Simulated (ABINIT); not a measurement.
# TmZn (Pm-3m) in ABINIT: single point with LDA+U

Aim: the single point of TmZn with LDA+U.

Program: ABINIT 10.8.3 (patched build). These are calculated values, not measurements. Logs are shortened: lines on timing, memory, paths and dates and some standing lists are left out, and cuts for length are marked. The log counts tension as positive stress, the text compression.

### Step 1. The crystal as given

The structure is cubic, space group Pm-3m (No. 221). The conventional cell has a = 3.514 Å, b = 3.514 Å, c = 3.514 Å, α = 90.00°, β = 90.00°, γ = 90.00°. Around Tm (site symmetry m-3m) lie 8 Zn at 3.04 Å. Zn (site symmetry m-3m) is surrounded by 8 Tm at 3.04 Å.

### Step 2. Single point, LDA+U, collinear spin, ferromagnetic start

The input, run.abi:

```
# Pseudopotentials
pp_dirpath "./"
pseudos "Tm.LDA_PW-JTH.xml, Zn.LDA_PW-JTH.xml"

# Structure
acell 6.6404976019 6.6404976019 6.6404976019
rprim
     1.0000000000     0.0000000000     0.0000000000
     0.0000000000     1.0000000000     0.0000000000
     0.0000000000     0.0000000000     1.0000000000
ntypat 2
znucl 69 30
natom 2
typat 1 2
xred
     0.0000000000     0.0000000000     0.0000000000
     0.5000000000     0.5000000000     0.5000000000

# Plane-wave basis
ecut 16.0
pawecutdg 32.0

# k points
kptopt 1
ngkpt 6 6 6
nshiftk 1
shiftk 0.0 0.0 0.0

# Exchange and correlation
ixc 7

# Bands and occupations
nband 25
occopt 3
tsmear 0.05 eV

# Spin
nsppol 2
spinat
     0.0000000000     0.0000000000     2.0000000000
     0.0000000000     0.0000000000     0.0000000000

# DFT+U
usepawu 1
lpawu 3 -1
upawu 7.0 0.0 eV
jpawu 0.5 0.0 eV

# SCF cycle
nstep 100
tolvrs 1.0e-9

# Output
iomode 3
prtwf 0
prteig 0
prtebands 0
enunit 2
prtden 1
prtvha 1
prtvclmb 1
prtpot 1
```

Potentials or basis: JTH PAW LDA v2.0.

Started as:

```console
$ abinit run.abi > log 2>&1
```

run.abo:

```text
.Version 10.8.3 of ABINIT
 Symmetries : space group Pm -3 m (#221); Bravais cP (primitive cubic)
================================================================================
 Values of the parameters that define the memory need of the present run
     intxc =       0    ionmov =       0      iscf =      17    lmnmax =      32
     lnmax =       8     mgfft =      24  mpssoang =       4    mqgrid =    3001
     natom =       2  nloc_mem =       2    nspden =       2   nspinor =       1
    nsppol =       2      nsym =      48    n1xccc =       1    ntypat =       2
    occopt =       3   xclevel =       1
       mpw =         922          nfft =       13824          nkpt =          20
 PAW method is used; the additional fine FFT grid is defined by:
   mgfftf=        36    nfftf =     46656
================================================================================
================================================================================

--------------------------------------------------------------------------------
------------- Echo of variables that govern the present computation ------------
--------------------------------------------------------------------------------
 -outvars: echo values of preprocessed input variables --------
            acell      6.6404976019E+00  6.6404976019E+00  6.6404976019E+00 Bohr
              amu      1.68934210E+02  6.53900000E+01
             ecut      1.60000000E+01 Hartree
           enunit           2
              ixc           7
            jpawu      1.83746611E-02  0.00000000E+00 Hartree
         kptrlatt        6    0    0      0    6    0      0    0    6
          kptrlen      3.98429856E+01
            lpawu           3      -1
            natom           2
            nband          25
            ngfft          24      24      24
          ngfftdg          36      36      36
             nkpt          20
           nspden           2
           nsppol           2
            nstep         100
             nsym          48
           ntypat           2
           occopt           3
        pawecutdg      3.20000000E+01 Hartree
        prtebands           0
           prteig           0
           prtpot           1
         prtvclmb           1
           prtvha           1
            prtwf           0
          spgroup         221
           spinat      0.0000000000E+00  0.0000000000E+00  2.0000000000E+00
                       0.0000000000E+00  0.0000000000E+00  0.0000000000E+00
           tolvrs      1.00000000E-09
           tsmear      1.83746611E-03 Hartree
            typat      1  2
            upawu      2.57245255E-01  0.00000000E+00 Hartree
          usepawu           1
           useylm           1
           xangst      0.0000000000E+00  0.0000000000E+00  0.0000000000E+00
                       1.7569999988E+00  1.7569999988E+00  1.7569999988E+00
            xcart      0.0000000000E+00  0.0000000000E+00  0.0000000000E+00
                       3.3202488009E+00  3.3202488009E+00  3.3202488009E+00
             xred      0.0000000000E+00  0.0000000000E+00  0.0000000000E+00
                       5.0000000000E-01  5.0000000000E-01  5.0000000000E-01
            znucl       69.00000   30.00000

================================================================================

 chkinp: Checking input parameters for consistency.

================================================================================
== DATASET  1 ==================================================================

--- !DatasetInfo
iteration_state: {dtset: 1, }
dimensions: {natom: 2, nkpt: 20, mband: 25, nsppol: 2, nspinor: 1, nspden: 2, mpw: 922, }
cutoff_energies: {ecut:  16.0, pawecutdg:  32.0, }
electrons: {nelect:   3.50000000E+01, charge:   0.00000000E+00, occopt:   3.00000000E+00, tsmear:   1.83746611E-03, }
meta: {optdriver: 0, ionmov: 0, optcell: 0, iscf: 17, paral_kgb: 0, }
...

 Exchange-correlation functional for the present dataset will be:
  LDA: Perdew-Wang 92 LSD fit to Ceperley-Alder data - ixc=7
  J.P.Perdew and Y.Wang, PRB 45, 13244 (1992)

 Real(R)+Recip(G) space primitive vectors, cartesian coordinates (Bohr,Bohr^-1):
 R(1)=  6.6404976  0.0000000  0.0000000  G(1)=  0.1505911  0.0000000  0.0000000
 R(2)=  0.0000000  6.6404976  0.0000000  G(2)=  0.0000000  0.1505911  0.0000000
 R(3)=  0.0000000  0.0000000  6.6404976  G(3)=  0.0000000  0.0000000  0.1505911
 Unit cell volume ucvol=  2.9282077E+02 bohr^3
 Angles (23,13,12)=  9.00000000E+01  9.00000000E+01  9.00000000E+01 degrees

 Coarse grid specifications (used for wave-functions):

 getcut: wavevector=  0.0000  0.0000  0.0000  ngfft=  24  24  24
         ecut(hartree)=     16.000   => boxcut(ratio)=   2.00718

 Fine grid specifications (used for densities):

 getcut: wavevector=  0.0000  0.0000  0.0000  ngfft=  36  36  36
         ecut(hartree)=     32.000   => boxcut(ratio)=   2.12893

--- Pseudopotential description ------------------------------------------------
- pspini: atom type   1  psp file is ./Tm.LDA_PW-JTH.xml
 Pseudopotential format is: paw10
 basis_size (lnmax)=  8 (lmn_size= 32), orbitals=   0   0   1   1   2   2   3   3
 Spheres core radius: rc_sph= 2.51095758
 Shapefunction is SIN type: shapef(r)=[sin(pi*r/rshp)/(pi*r/rshp)]**2
 Radius for shape functions =  2.31770650
 Compensation charge density is not taken into account in XC energy/potential

[... 91 lines left out ...]

 ---------- DFT+U DATA ---------------------------------------------------

 ====== For Atom     1, occupations for correlated orbitals. lpawu =   3

 Atom   1. Occ. for lpawu and for spin  1 =   6.86418
 Atom   1. Occ. for lpawu and for spin  2 =   5.84077
 => On atom   1,  local Mag. for lpawu is       -1.023402

 == Occupation matrix for correlated orbitals:

 Occupation matrix for spin  1
     0.98006    0.00000    0.00062    0.00000    0.00000    0.00000    0.00000
     0.00000    0.98479    0.00000    0.00000    0.00000    0.00000    0.00000
     0.00062    0.00000    0.97974    0.00000    0.00000    0.00000    0.00000
     0.00000    0.00000    0.00000    0.98053    0.00000    0.00000    0.00000
     0.00000    0.00000    0.00000    0.00000    0.97974    0.00000   -0.00062
     0.00000    0.00000    0.00000    0.00000    0.00000    0.97926    0.00000
     0.00000    0.00000    0.00000    0.00000   -0.00062    0.00000    0.98006

 Occupation matrix for spin  2
     0.97307    0.00000   -0.00077    0.00000    0.00000    0.00000    0.00000
     0.00000    0.00119    0.00000    0.00000    0.00000    0.00000    0.00000
    -0.00077    0.00000    0.97346    0.00000    0.00000    0.00000    0.00000
     0.00000    0.00000    0.00000    0.97247    0.00000    0.00000    0.00000
     0.00000    0.00000    0.00000    0.00000    0.97346    0.00000    0.00077
     0.00000    0.00000    0.00000    0.00000    0.00000    0.97405    0.00000
     0.00000    0.00000    0.00000    0.00000    0.00077    0.00000    0.97307

================================================================================

 ----iterations are completed or convergence reached----

 Mean square residual over all n,k,spin=   86.180E-09; max=  60.414E-06
 reduced coordinates (array xred) for    2 atoms
       0.000000000000      0.000000000000      0.000000000000
       0.500000000000      0.500000000000      0.500000000000
 rms dE/dt=  0.0000E+00; max dE/dt=  0.0000E+00; dE/dt below (all hartree)
    1       0.000000000000      0.000000000000      0.000000000000
    2       0.000000000000      0.000000000000      0.000000000000

 cartesian coordinates (angstrom) at end:
    1      0.00000000000000     0.00000000000000     0.00000000000000
    2      1.75699999879878     1.75699999879878     1.75699999879878

 cartesian forces (hartree/bohr) at end:
    1     -0.00000000000000    -0.00000000000000    -0.00000000000000
    2     -0.00000000000000    -0.00000000000000    -0.00000000000000
 frms,max,avg= 0.0000000E+00 0.0000000E+00   0.000E+00  0.000E+00  0.000E+00 h/b

 cartesian forces (eV/Angstrom) at end:
    1     -0.00000000000000    -0.00000000000000    -0.00000000000000
    2     -0.00000000000000    -0.00000000000000    -0.00000000000000
 frms,max,avg= 0.0000000E+00 0.0000000E+00   0.000E+00  0.000E+00  0.000E+00 e/A
 length scales=  6.640497601900  6.640497601900  6.640497601900 bohr
              =  3.513999997598  3.513999997598  3.513999997598 angstroms
 Fermi (or HOMO) energy (hartree) =   0.20345   Average Vxc (hartree)=  -0.37905
 Magnetization (Bohr magneton)=  1.02429286E+00
 Total spin up =  1.80121464E+01   Total spin down =  1.69878536E+01
 Eigenvalues (hartree) for nkpt=  20  k points, SPIN UP:
 kpt#   1, nband= 25, wtk=  0.00463, kpt=  0.0000  0.0000  0.0000 (reduced coord)
  -1.59116   -0.61250   -0.61250   -0.61250   -0.06524   -0.06444   -0.06444   -0.05666
  -0.05666   -0.05666    0.09783    0.14916    0.14916    0.14916    0.15749    0.15749
   0.15749    0.24752    0.24752    0.40167    0.40167    0.40167    0.44269    0.44269
   0.44269
      occupation numbers for kpt#   1
   1.00000    1.00000    1.00000    1.00000    1.00000    1.00000    1.00000    1.00000
   1.00000    1.00000    1.00000    1.00000    1.00000    1.00000    1.00000    1.00000
   1.00000    0.00000    0.00000    0.00000    0.00000    0.00000    0.00000    0.00000
   0.00000
 prteigrs : prtvol=0 or 1, do not print more k-points.

 Eigenvalues (hartree) for nkpt=  20  k points, SPIN DOWN:
 kpt#   1, nband= 25, wtk=  0.00463, kpt=  0.0000  0.0000  0.0000 (reduced coord)
  -1.57558   -0.60129   -0.60129   -0.60129   -0.06462   -0.06451   -0.06451   -0.05671
  -0.05671   -0.05671    0.16193    0.16193    0.16193    0.18812    0.18812    0.18812
   0.24785    0.24785    0.40399    0.40399    0.40399    0.40530    0.44895    0.44895
   0.44895
      occupation numbers for kpt#   1
   1.00000    1.00000    1.00000    1.00000    1.00000    1.00000    1.00000    1.00000
   1.00000    1.00000    1.00000    1.00000    1.00000    0.99976    0.99976    0.99976
   0.00000    0.00000    0.00000    0.00000    0.00000    0.00000    0.00000    0.00000
   0.00000
 prteigrs : prtvol=0 or 1, do not print more k-points.

 Fermi (or HOMO) energy (eV) =   5.53629   Average Vxc (eV)= -10.31456
 Eigenvalues (   eV  ) for nkpt=  20  k points, SPIN UP:
 kpt#   1, nband= 25, wtk=  0.00463, kpt=  0.0000  0.0000  0.0000 (reduced coord)
 -43.29758  -16.66704  -16.66704  -16.66704   -1.77525   -1.75345   -1.75345   -1.54182
  -1.54182   -1.54182    2.66203    4.05890    4.05890    4.05890    4.28539    4.28539
   4.28539    6.73527    6.73527   10.93009   10.93009   10.93009   12.04608   12.04608
  12.04608
 prteigrs : prtvol=0 or 1, do not print more k-points.

 Eigenvalues (   eV  ) for nkpt=  20  k points, SPIN DOWN:
 kpt#   1, nband= 25, wtk=  0.00463, kpt=  0.0000  0.0000  0.0000 (reduced coord)
 -42.87358  -16.36198  -16.36198  -16.36198   -1.75853   -1.75536   -1.75536   -1.54306
  -1.54306   -1.54306    4.40631    4.40631    4.40631    5.11906    5.11906    5.11906
   6.74439    6.74439   10.99320   10.99320   10.99320   11.02878   12.21647   12.21647
  12.21647
 prteigrs : prtvol=0 or 1, do not print more k-points.

--- !EnergyTerms
iteration_state     : {dtset: 1, }
comment             : Components of total free energy in Hartree
kinetic             :  1.75813965581952E+01
hartree             :  6.74814681942350E+01
xc                  : -6.57655543764060E+00
Ewald energy        : -1.77107951855362E+02
psp_core            :  1.13715033897104E+01
local_psp           : -1.73057860183005E+02
PAW spherical_terms : -2.48652923159594E+01
internal            : -2.85173291649827E+02
'-kT*entropy'       : -1.97311084809437E-04
total_energy        : -2.85173488960911E+02
total_energy_eV     : -7.75996595522936E+03
...

--- !EnergyTermsDC
iteration_state     : {dtset: 1, }
comment             : '"Double-counting" decomposition of free energy'
band_energy         : -4.94466611332030E+00
Ewald energy        : -1.77107951855362E+02
psp_core            :  1.13715033897104E+01
xc_dc               : -6.56031371529045E+01
PAW spherical_terms : -4.88890383312086E+01
internal            : -2.85173290063085E+02
'-kT*entropy'       : -1.97311084809437E-04
total_energy_dc     : -2.85173487374170E+02
total_energy_dc_eV  : -7.75996591205192E+03
...

--- !EnergyTermsWithPAWCore
iteration_state     : {dtset: 1, }
comment             : 'Components of total free energy, including PAW core contributions'
Total energy        : -1.53524734905720E+04
Total energy DC     : -1.53524734889852E+04
Total energy (eV)   : -4.17762085983138E+05
Total energy DC (eV): -4.17762085939960E+05
...

 Cartesian components of stress tensor (hartree/bohr^3)
  sigma(1 1)= -2.38867158E-06  sigma(3 2)=  0.00000000E+00
  sigma(2 2)= -2.38867158E-06  sigma(3 1)=  0.00000000E+00
  sigma(3 3)= -2.38867158E-06  sigma(2 1)=  0.00000000E+00

-Cartesian components of stress tensor (GPa)         [Pressure=  7.0277E-02 GPa]
- sigma(1 1)= -7.02771442E-02  sigma(3 2)=  0.00000000E+00
- sigma(2 2)= -7.02771442E-02  sigma(3 1)=  0.00000000E+00
- sigma(3 3)= -7.02771442E-02  sigma(2 1)=  0.00000000E+00

== END DATASET(S) ==============================================================
================================================================================

 -outvars: echo values of variables after computation  --------
            acell      6.6404976019E+00  6.6404976019E+00  6.6404976019E+00 Bohr
           etotal     -2.8517348737E+02
            fcart     -0.0000000000E+00 -0.0000000000E+00 -0.0000000000E+00
                      -0.0000000000E+00 -0.0000000000E+00 -0.0000000000E+00
           strten     -2.3886715789E-06 -2.3886715789E-06 -2.3886715789E-06
                       0.0000000000E+00  0.0000000000E+00  0.0000000000E+00
           xangst      0.0000000000E+00  0.0000000000E+00  0.0000000000E+00
                       1.7569999988E+00  1.7569999988E+00  1.7569999988E+00
             xred      0.0000000000E+00  0.0000000000E+00  0.0000000000E+00
                       5.0000000000E-01  5.0000000000E-01  5.0000000000E-01
 Calculation completed.
```

Wall time 2.9 min (1 thread of Arm Neoverse V1, shared host); peak memory 0.11 GiB.

What came out:

```yaml
Free_energy: -7759.9659 eV
Band_gap_on_the_k_mesh: none (metal or under the smearing width)
Net_moment: 1.02 μB per cell
Site_moments: Tm +1.03; Zn -0.00 μB
Valence_electrons_inside_the_program's_atomic_spheres: Tm 20.99; Zn 10.79
```

Eigenvalues of the final occupation matrices:
| site | spin | trace | eigenvalues |
| --- | --- | --- | --- |
| atom 1 | 1 | 6.86 | 0.98 0.98 0.98 0.98 0.98 0.98 0.98 |
| atom 1 | 2 | 5.84 | 0.00 0.97 0.97 0.97 0.97 0.97 0.97 |

Caveat: the cutoff is too short for stress, so the log's stress isn't used; the magnetic or orbital state may not be the lowest; spin-orbit coupling is left out, which moves the levels of the heavy elements. The state reached can hang on the start; a lower one may exist.
